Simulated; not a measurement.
CSO: levels along high-symmetry lines

```
C S O
1.0
     3.29399    1.90179    2.02352
    -3.29399    1.90179    2.02352
     0.00000   -3.80357    2.02352
C S O
1 1 1
Direct
  0.79770 0.79770 0.79770
  0.54100 0.54100 0.54100
  0.99149 0.99149 0.99149
```

Atoms are numbered in the order listed.

Structure from Materials Project entry mp-28240 (possibly hypothetical), not relaxed further.

The calculation used DFT, PBE, all-electron LAPW, scalar-relativistic.

Numerical set-up: a Γ-centred 7×7×7 k mesh, Fermi–Dirac smearing of 0.02 eV, basis error target 1 meV/atom, no spin polarisation.

Points in fractions of the reciprocal vectors of this cell: Γ (0, 0, 0), L (0.5, 0, 0), T (0.5, -0.5, 0.5), P0 (0.355, -0.645, 0.355), P2 (0.355, 0.355, 0.355), F (0.5, -0.5, 0). The path joins them by straight lines in the order Γ–L–T–P0–P2–Γ–F; legs that retrace an earlier one aren't tabulated. Energies are in eV from the top of the valence band.

Problem. Metal or insulator at this level of theory?

Solution. An insulator or semiconductor: gap 4.91 eV, indirect from L (0.5, 0, 0) to the line Γ–F (0.5, -0.5, 0).

Problem. Tabulate bands 12 to 16, counted from the lowest band of the run, along the path.

Solution. 
```json
{"k (1/Å)": "0.00", "point": "Γ", "band 12": "-4.06", "band 13": "-0.13", "band 14": "-0.13", "band 15": "4.96", "band 16": "4.96"}
{"k (1/Å)": "0.19", "point": "", "band 12": "-4.08", "band 13": "-0.18", "band 14": "-0.11", "band 15": "4.98", "band 16": "5.01"}
{"k (1/Å)": "0.38", "point": "", "band 12": "-4.10", "band 13": "-0.28", "band 14": "-0.07", "band 15": "5.02", "band 16": "5.19"}
{"k (1/Å)": "0.57", "point": "", "band 12": "-4.10", "band 13": "-0.38", "band 14": "-0.02", "band 15": "5.06", "band 16": "5.41"}
{"k (1/Å)": "0.76", "point": "L", "band 12": "-4.11", "band 13": "-0.42", "band 14": "0.00", "band 15": "5.08", "band 16": "5.50"}
{"k (1/Å)": "0.99", "point": "", "band 12": "-4.16", "band 13": "-0.42", "band 14": "-0.07", "band 15": "5.16", "band 16": "5.55"}
{"k (1/Å)": "1.23", "point": "", "band 12": "-4.27", "band 13": "-0.42", "band 14": "-0.23", "band 15": "5.38", "band 16": "5.64"}
{"k (1/Å)": "1.47", "point": "", "band 12": "-4.38", "band 13": "-0.46", "band 14": "-0.40", "band 15": "5.60", "band 16": "5.69"}
{"k (1/Å)": "1.71", "point": "T", "band 12": "-4.42", "band 13": "-0.48", "band 14": "-0.48", "band 15": "5.69", "band 16": "5.69"}
{"k (1/Å)": "1.82", "point": "", "band 12": "-4.42", "band 13": "-0.46", "band 14": "-0.46", "band 15": "5.65", "band 16": "5.65"}
{"k (1/Å)": "1.93", "point": "", "band 12": "-4.35", "band 13": "-0.39", "band 14": "-0.39", "band 15": "5.52", "band 16": "5.52"}
{"k (1/Å)": "2.05", "point": "", "band 12": "-4.23", "band 13": "-0.31", "band 14": "-0.31", "band 15": "5.36", "band 16": "5.36"}
{"k (1/Å)": "2.16", "point": "P0", "band 12": "-4.16", "band 13": "-0.22", "band 14": "-0.22", "band 15": "5.23", "band 16": "5.23"}
{"k (1/Å)": "2.54", "point": "", "band 12": "-4.36", "band 13": "-0.41", "band 14": "-0.32", "band 15": "5.45", "band 16": "5.54"}
{"k (1/Å)": "2.91", "point": "", "band 12": "-4.19", "band 13": "-0.35", "band 14": "-0.21", "band 15": "5.30", "band 16": "5.60"}
{"k (1/Å)": "3.29", "point": "", "band 12": "-4.18", "band 13": "-0.17", "band 14": "-0.10", "band 15": "5.04", "band 16": "5.29"}
{"k (1/Å)": "3.67", "point": "P2", "band 12": "-4.16", "band 13": "-0.22", "band 14": "-0.22", "band 15": "5.23", "band 16": "5.23"}
{"k (1/Å)": "3.95", "point": "", "band 12": "-4.32", "band 13": "-0.11", "band 14": "-0.11", "band 15": "5.17", "band 16": "5.17"}
{"k (1/Å)": "4.22", "point": "", "band 12": "-4.24", "band 13": "-0.15", "band 14": "-0.15", "band 15": "5.29", "band 16": "5.29"}
{"k (1/Å)": "4.50", "point": "", "band 12": "-4.13", "band 13": "-0.16", "band 14": "-0.16", "band 15": "5.13", "band 16": "5.13"}
{"k (1/Å)": "4.77", "point": "Γ", "band 12": "-4.06", "band 13": "-0.13", "band 14": "-0.13", "band 15": "4.96", "band 16": "4.96"}
{"k (1/Å)": "5.01", "point": "", "band 12": "-4.03", "band 13": "-0.16", "band 14": "-0.14", "band 15": "4.91", "band 16": "4.98"}
{"k (1/Å)": "5.25", "point": "", "band 12": "-4.05", "band 13": "-0.20", "band 14": "-0.14", "band 15": "4.99", "band 16": "5.05"}
{"k (1/Å)": "5.49", "point": "", "band 12": "-4.09", "band 13": "-0.19", "band 14": "-0.14", "band 15": "5.00", "band 16": "5.21"}
{"k (1/Å)": "5.73", "point": "F", "band 12": "-4.11", "band 13": "-0.17", "band 14": "-0.14", "band 15": "4.98", "band 16": "5.29"}
```

Kohn–Sham gaps of semilocal functionals usually fall short of measured ones.

Cost: the run behind this (3 atoms in its input) took 2.9 min of wall time on one thread (processor not recorded). The program was a development build.
